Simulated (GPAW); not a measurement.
# PbSe (Clausthalite) (Fm-3m) in GPAW: settings compared, part 3 of 3

GPAW 26.7.0. The steps go on from the part before.

### 6 Single point, PBE

Input file run.py:

```python
from ase.dft.bandgap import bandgap
from ase.io import read, write
from ase.units import GPa
from gpaw import GPAW, PW

atoms = read('PbSe.xyz')

calc = GPAW(mode=PW(600),
            xc='PBE',
            kpts={'size': (8, 8, 8), 'gamma': True},
            occupations={'name': 'methfessel-paxton', 'order': 0, 'width': 0.015},
            nbands=19,
            convergence={'density': 1e-05, 'energy': 1e-05},
            maxiter=150,
            txt='gpaw.txt')
atoms.calc = calc
energy = atoms.get_potential_energy()
forces = atoms.get_forces()
stress = atoms.get_stress()
calc.write('gs.gpw')
write('result.traj', atoms)
print(f'Energy: {energy:.6f} eV')
print('Forces (eV/A):')
print(forces.round(4))
print('Stress (GPa):', (stress / GPa).round(3))
print('Fermi level:', round(calc.get_fermi_level(), 4), 'eV')
print(f'Gap: {bandgap(calc)[0]:.4f} eV, direct: {bandgap(calc, direct=True)[0]:.4f} eV')
```

Input file PbSe.xyz:

```xyz
2
Lattice="0.0000000000 3.0606500000 3.0606500000 3.0606500000 0.0000000000 3.0606500000 3.0606500000 3.0606500000 0.0000000000" Properties=species:S:1:pos:R:3 pbc="T T T"
Pb     0.0000000000      0.0000000000      0.0000000000
Se     3.0606500000      3.0606500000      3.0606500000
```

Potentials or basis: GPAW PAW data sets (gpaw-data 1.2.1), pw.

The run is started by

```
OMP_NUM_THREADS=1 python run.py
```

gpaw.txt:

```text
__  _  _
 | _ |_)|_||  |
 |__||  | ||/\| - 26.7.0

Input parameters:
  mode=PW(ecut=600.0),
  convergence={'density': 1e-05, 'energy': 1e-05},
  kpts=MonkhorstPack(size=(8, 8, 8), gamma=True),
  maxiter=150,
  nbands=19,
  occupations=Occupations(name='methfessel-paxton', order=0, width=0.015),
  xc=XC(name='PBE')

Diagonalizing LCAO Hamiltonian
Converting LCAO to pw mode

                Se

       Pb

Atoms  # Å, Bohr magnetons
|   | symbol |        x |        y |        z |    initial magnetic moments |
|---|--------|----------|----------|----------|-----------------------------|
| 0 |     Pb | 0.000000 | 0.000000 | 0.000000 | ( 0.0000,  0.0000,  0.0000) |
| 1 |     Se | 3.060650 | 3.060650 | 3.060650 | ( 0.0000,  0.0000,  0.0000) |

Unit cell  # Å
| periodic |        x |        y |        z |  lengths |    angles |
|----------|----------|----------|----------|----------|-----------|
|      yes | 0.000000 | 3.060650 | 3.060650 | 4.328413 | 60.000000 |
|      yes | 3.060650 | 0.000000 | 3.060650 | 4.328413 | 60.000000 |
|      yes | 3.060650 | 3.060650 | 0.000000 | 4.328413 | 60.000000 |

Number of symmetries: 48
Symmetry operations  # r_c * U_cc + t_c -> r_c
|    | kind |            matrix            |
|----|------|------------------------------|
|  0 |  σ   |  1, 0, 0,  1, 0,-1,  1,-1, 0 |
|  1 |  C2  |  1, 0, 0,  1,-1, 0,  1, 0,-1 |
|  2 |  E   |  1, 0, 0,  0, 1, 0,  0, 0, 1 |
|  3 |  σ   |  1, 0, 0,  0, 0, 1,  0, 1, 0 |
|  4 |  C4  |  1, 0,-1,  1, 0, 0,  1,-1, 0 |
|  5 |  S6  |  1, 0,-1,  1,-1, 0,  1, 0, 0 |
|  6 |  σ   |  1, 0,-1,  0, 1,-1,  0, 0,-1 |
|  7 |  C3  |  1, 0,-1,  0, 0,-1,  0, 1,-1 |
|  8 |  S6  |  1,-1, 0,  1, 0, 0,  1, 0,-1 |
|  9 |  C4  |  1,-1, 0,  1, 0,-1,  1, 0, 0 |
| 10 |  C3  |  1,-1, 0,  0,-1, 1,  0,-1, 0 |
| 11 |  σ   |  1,-1, 0,  0,-1, 0,  0,-1, 1 |
| 12 |  σ   |  0, 1, 0,  1, 0, 0,  0, 0, 1 |
| 13 |  C4  |  0, 1, 0,  0, 1,-1, -1, 1, 0 |
| 14 |  C3  |  0, 1, 0,  0, 0, 1,  1, 0, 0 |
| 15 |  S6  |  0, 1, 0, -1, 1, 0,  0, 1,-1 |
| 16 |  C2  |  0, 1,-1,  1, 0,-1,  0, 0,-1 |
| 17 |  σ   |  0, 1,-1,  0, 1, 0, -1, 1, 0 |
| 18 |  S4  |  0, 1,-1,  0, 0,-1,  1, 0,-1 |
| 19 |  C4  |  0, 1,-1, -1, 1, 0,  0, 1, 0 |
| 20 |  C3  |  0, 0, 1,  1, 0, 0,  0, 1, 0 |
| 21 |  σ   |  0, 0, 1,  0, 1, 0,  1, 0, 0 |
| 22 |  S6  |  0, 0, 1,  0,-1, 1, -1, 0, 1 |
| 23 |  C4  |  0, 0, 1, -1, 0, 1,  0,-1, 1 |
| 24 |  S4  |  0, 0,-1,  1, 0,-1,  0, 1,-1 |
| 25 |  C3  |  0, 0,-1,  0, 1,-1,  1, 0,-1 |
| 26 |  C2  |  0, 0,-1,  0,-1, 0, -1, 0, 0 |
| 27 |  S6  |  0, 0,-1, -1, 0, 0,  0,-1, 0 |
| 28 |  S4  |  0,-1, 1,  1,-1, 0,  0,-1, 0 |
| 29 |  C4  |  0,-1, 1,  0, 0, 1, -1, 0, 1 |
| 30 |  C2  |  0,-1, 1,  0,-1, 0,  1,-1, 0 |
| 31 |  σ   |  0,-1, 1, -1, 0, 1,  0, 0, 1 |
| 32 |  C3  |  0,-1, 0,  1,-1, 0,  0,-1, 1 |
| 33 |  S6  |  0,-1, 0,  0, 0,-1, -1, 0, 0 |
| 34 |  S4  |  0,-1, 0,  0,-1, 1,  1,-1, 0 |
| 35 |  C2  |  0,-1, 0, -1, 0, 0,  0, 0,-1 |
| 36 |  C2  | -1, 1, 0,  0, 1, 0,  0, 1,-1 |
| 37 |  S6  | -1, 1, 0,  0, 1,-1,  0, 1, 0 |
| 38 |  S4  | -1, 1, 0, -1, 0, 1, -1, 0, 0 |
| 39 |  C3  | -1, 1, 0, -1, 0, 0, -1, 0, 1 |
| 40 |  S6  | -1, 0, 1,  0, 0, 1,  0,-1, 1 |
| 41 |  C2  | -1, 0, 1,  0,-1, 1,  0, 0, 1 |
| 42 |  C3  | -1, 0, 1, -1, 1, 0, -1, 0, 0 |
| 43 |  S4  | -1, 0, 1, -1, 0, 0, -1, 1, 0 |
| 44 |  C2  | -1, 0, 0,  0, 0,-1,  0,-1, 0 |
| 45 |  i   | -1, 0, 0,  0,-1, 0,  0, 0,-1 |
| 46 |  σ   | -1, 0, 0, -1, 1, 0, -1, 0, 1 |
| 47 |  C2  | -1, 0, 0, -1, 0, 1, -1, 1, 0 |

BZ-sampling:
  Number of BZ points: 512
  Number of IBZ points: 29

  Monkhorst-Pack size: [8, 8, 8]
  Monkhorst-Pack shift: [0.0625, 0.0625, 0.0625]

K-points  # in reciprocal-cell coordinates
|     |                                coordinates |     weight |
|-----|--------------------------------------------|------------|
|   0 | (  0.00000000,   0.00000000,   0.00000000) | 0.00195312 |
|   1 | (  0.12500000,   0.12500000,   0.00000000) | 0.01171875 |
|   2 | (  0.12500000,   0.12500000,   0.12500000) | 0.01562500 |
|   3 | (  0.25000000,   0.12500000,   0.12500000) | 0.02343750 |
|   4 | (  0.25000000,   0.25000000,   0.00000000) | 0.01171875 |
|   5 | (  0.25000000,   0.25000000,   0.12500000) | 0.04687500 |
|   6 | (  0.25000000,   0.25000000,   0.25000000) | 0.01562500 |
|   7 | (  0.37500000,   0.25000000,  -0.37500000) | 0.04687500 |
|   8 | (  0.37500000,   0.25000000,   0.12500000) | 0.04687500 |
|   9 | (  0.37500000,   0.25000000,   0.25000000) | 0.04687500 |
| ... |                                            |            |
|  28 | (  0.50000000,   0.50000000,   0.50000000) | 0.00781250 |

Plane wave coefficients: 1930
Cutoff: 600.0 eV

Spin-components: 1 (collinear spins)
Bands:           19
Projectors:      11
Spin-degeneracy: 2
Datatype:        complex128

Parallelization:
  kpt:    1
  domain: 1
  band:   1

Density:
  Valence electrons: 20.0
  Components: 1
  Grid points: [25 25 25]
  Charge: 0.0  # |e|

Potential:
  Grid points: [25 25 25]

species:
  Pb:
    name:    Lead
    Z:       82.0
    valence: 14
    core:    68
    charge:  0.0  # [|e|]
    compensation charges:
      type: gauss
      rc: 0.38  # [Å]
      lmax: 2
    cutoffs:
      filter: 2.36  # [Å]
      core: 2.43  # [Å]
    projectors
    | kind |    occ | energy [eV] | rcut [Å] |
    |------|--------|-------------|----------|
    |   6s |  2.000 |     -11.969 |    1.259 |
    |   6p |  2.000 |      -3.506 |    1.275 |
    |   5d | 10.000 |     -21.211 |    1.217 |
    |    s |        |      15.243 |    1.259 |
    |    p |        |      23.705 |    1.275 |
    |    d |        |       6.001 |    1.217 |

    Using partial waves for Pb as LCAO basis

  Se:
    name:    Selenium
    Z:       34.0
    valence: 6
    core:    28
    charge:  0.0  # [|e|]
    compensation charges:
      type: gauss
      rc: 0.27  # [Å]
      lmax: 2
    cutoffs:
      filter: 1.77  # [Å]
      core: 2.67  # [Å]
    projectors
    | kind |    occ | energy [eV] | rcut [Å] |
    |------|--------|-------------|----------|
    |   4s |  2.000 |     -17.277 |    0.847 |
    |   4p |  4.000 |      -6.512 |    1.005 |
    |    s |        |       9.935 |    0.847 |
    |    p |        |      20.699 |    1.005 |
    |    d |        |       0.000 |    0.847 |

    Using partial waves for Se as LCAO basis

Reference energy: -633377.995495  # eV

eigensolver:
  PPCG
  Converge bands: occupied
  niter=2

density mixing:
  MSR1-Mixer
  Pratt-step length: 0.05
  Maximum mixing coefficient: 0.75
  Old densities: 10
  SVD Regularization: 0.005
  Good broyden scale: 1.0
  Trust region scale: 1.0
  Backstep threshold: 4.0
  History deletion threshold: 6.0
  Fourier metric: weight=20.0, sigma=0.015

occupation numbers:
  Methfessel-Paxton:
    width: 0.0150  # eV
    order: 0

poisson solver:
  ecut: 4800.0  # eV

xc functional:
  name: PBE with 2 nearest neighbor stencil

convergence criteria:
- Maximum integral of absolute [dens]ity change: 1e-05 electrons / valence electron
- Maximum [total energy] change in last 3 cyles: 1e-05 eV / valence electron
- Maximum integral of absolute [eigenst]ate change: 4e-08 eV^2 / valence electron
maximum number of iterations: 150

SCF iterations
|iter     | |      energy | eigst |  dens |
|---------|-|-------------|-------|-------|
|iter:   1| |   -8.650817 | -0.26 |       |
|iter:   2| |   -8.591118 | -2.07 | -1.23 |
|iter:   3| |   -8.397270 | -1.90 | -1.28 |
|iter:   4| |   -8.398904 | -3.76 | -1.89 |
|iter:   5| |   -8.399586 | -4.32 | -2.29 |
|iter:   6| |   -8.399612 | -5.59 | -3.23 |
|iter:   7| |   -8.399615c| -6.72 | -3.76 |
|iter:   8| |   -8.399615c| -7.69c| -4.47 |
|iter:   9| |   -8.399615c| -7.81c| -5.22c|

Converged in 9 steps
Energy contributions relative to reference atoms: (reference = -633377.995495)

Energy contributions:
  Kinetic:          19.960768
  Coulomb:         -20.085754
  Zero:             -0.062266
  External:          0.000000
  Xc:               -8.212363
  Entropy:          -0.000000
  Spinorbit:         0.000000
  ----------------------------
  Free energy:      -8.399615
  Extrapolated:     -8.399615

dipole moment: (-25.874213, -25.874213, -25.874213)  # |e|*Ang

Fermi level: 6.269
Eigenvalues  # (at kpt = [0.000, 0.000, 0.000])
| band index |      eig [eV] | occ [0-2] |
|------------|---------------|-----------|
|          0 |       -10.722 |     2.000 |
|        ... |               |           |
|          2 |       -10.720 |     2.000 |
|          3 |       -10.720 |     2.000 |
|          4 |       -10.720 |     2.000 |
|          5 |        -7.475 |     2.000 |
|          6 |        -0.127 |     2.000 |
|          7 |         4.217 |     2.000 |
[... 9 lines left out ...]
|         17 |        14.532 |     0.000 |
|         18 |        15.113 |     0.000 |

Gap: 0.242 eV
Transition (v -> c):
  (s=0, k=28, n=9, [0.50, 0.50, 0.50]) -> (s=0, k=28, n=10, [0.50, 0.50, 0.50])
No difference between direct/indirect transitions

Forces  # eV/Ang
|       x |        y |       z |
|---------|----------|---------|
| 0.00000 |  0.00000 | 0.00000 |  # Pb   0
| 0.00000 | -0.00000 | 0.00000 |  # Se   1

Stress tensor  # eV/Ang^3
|         x |         y |         z |
|-----------|-----------|-----------|
| -0.013862 | -0.000000 | -0.000000 |
| -0.000000 | -0.013862 | -0.000000 |
| -0.000000 | -0.000000 | -0.013862 |

# Writing to gs.gpw (mode='')
```

Wall time 14 s (1 thread of Arm Neoverse V2, shared host); peak memory 0.17 GiB.

Results:

- Free energy: -8.3996 eV
- Pressure: 2.2 GPa
- Band gap on the k mesh: 0.24 eV, direct

Levels at points of the mesh, in eV from the valence-band top:
```
           k point  band 7  band 8  band 9  band 10  band 11  band 12  band 13  band 14
(0.00, 0.00, 0.00)   -6.27   -1.93   -1.93    -1.93     4.65     4.65     4.65     6.49
(0.50, 0.50, 0.00)   -7.34   -5.03   -3.28    -3.28     3.66     5.55     5.55     5.99
(0.50, 0.50, 0.50)   -8.78   -1.51   -1.51     0.00     0.24     1.63     1.63     8.52
```

Caveat: spin-orbit coupling is left out, which as a rule narrows the gap of such compounds by several tenths of an eV.

### 7 Summary

```tsv
task	level	potentials or basis	cell	smearing	eigensolver	optimizer	fmax	max steps	convergence	gap on the mesh (eV)	pressure (GPa)
relaxation of cell and atoms	BLYP	PAW data sets generated in the run's folder for this functional, pw	relaxed	fermi-dirac 0.05 eV	davidson	BFGS	0.02 eV/Å	100	density=1e-05 forces=0.0001	0.65	0.0
single point	PBE	GPAW PAW data sets (gpaw-data 1.2.1), pw	as given	gaussian 0.012 eV	-	-	-	-	-	0.24	2.2
single point	PBE	GPAW PAW data sets (gpaw-data 1.2.1), pw	as given	gaussian 0.013 eV	-	-	-	-	-	0.24	2.2
single point	PBE	GPAW PAW data sets (gpaw-data 1.2.1), pw	as given	gaussian 0.014 eV	-	-	-	-	-	0.24	2.2
single point	PBE	GPAW PAW data sets (gpaw-data 1.2.1), pw	as given	gaussian 0.015 eV	-	-	-	-	-	0.24	2.2
```

Alike in all rows: no spin polarisation; k mesh 8 × 8 × 8; cutoff (eV) 600.

Caveats: spin-orbit coupling is left out, which as a rule narrows the gap of such compounds by several tenths of an eV; the real-space grid changes only in steps as the cell moves (some runs); the volume moved by +12 % from the deposited cell, more than functionals usually miss (some runs).

Total energies depend on the potentials used, so only differences within one code and one set of settings carry meaning.

### 8 Against experiment

Step 2. The cell as given is a measured one (28.67 Å³/atom); BLYP puts the equilibrium volume +11.6 % from it, thermal expansion not counted.

Step 3. Measured gap of PbSe: 0.15 eV (direct; 4.2 K; a printed reference work, monograph). This calculation gives 0.24 eV (+0.09 eV). 2 values of this kind are on record (0.15 to 0.28 eV); this one was drawn at random. Spin-orbit coupling on Pb, Se is left out. The value is that of PBE on a finite k mesh, which can miss the band edges, without temperature or zero-point motion.

Step 4. Against the measured gap of PbSe, 0.15 eV (direct; 4.2 K; a printed reference work, monograph), the calculated 0.24 eV is off by +0.09 eV. 2 values of this kind are on record (0.15 to 0.28 eV); this one was drawn at random. Spin-orbit coupling on Pb, Se is left out. The value is that of PBE on a finite k mesh, which can miss the band edges, without temperature or zero-point motion.

Step 5. A measured gap of PbSe is 0.28 eV (direct; 300 K; a printed reference work, monograph); the calculated 0.24 eV misses it by -0.04 eV. 2 values of this kind are on record (0.15 to 0.28 eV); this one was drawn at random. Spin-orbit coupling on Pb, Se is left out. The value is that of PBE on a finite k mesh, which can miss the band edges, without temperature or zero-point motion. Semilocal functionals fall short of measured gaps as a rule.

Step 6. A measured gap of PbSe is 0.28 eV (direct; 300 K; a printed reference work, monograph); the calculated 0.24 eV misses it by -0.04 eV. 2 values of this kind are on record (0.15 to 0.28 eV); this one was drawn at random. Spin-orbit coupling on Pb, Se is left out. The value is that of PBE on a finite k mesh, which can miss the band edges, without temperature or zero-point motion. Semilocal functionals fall short of measured gaps as a rule.
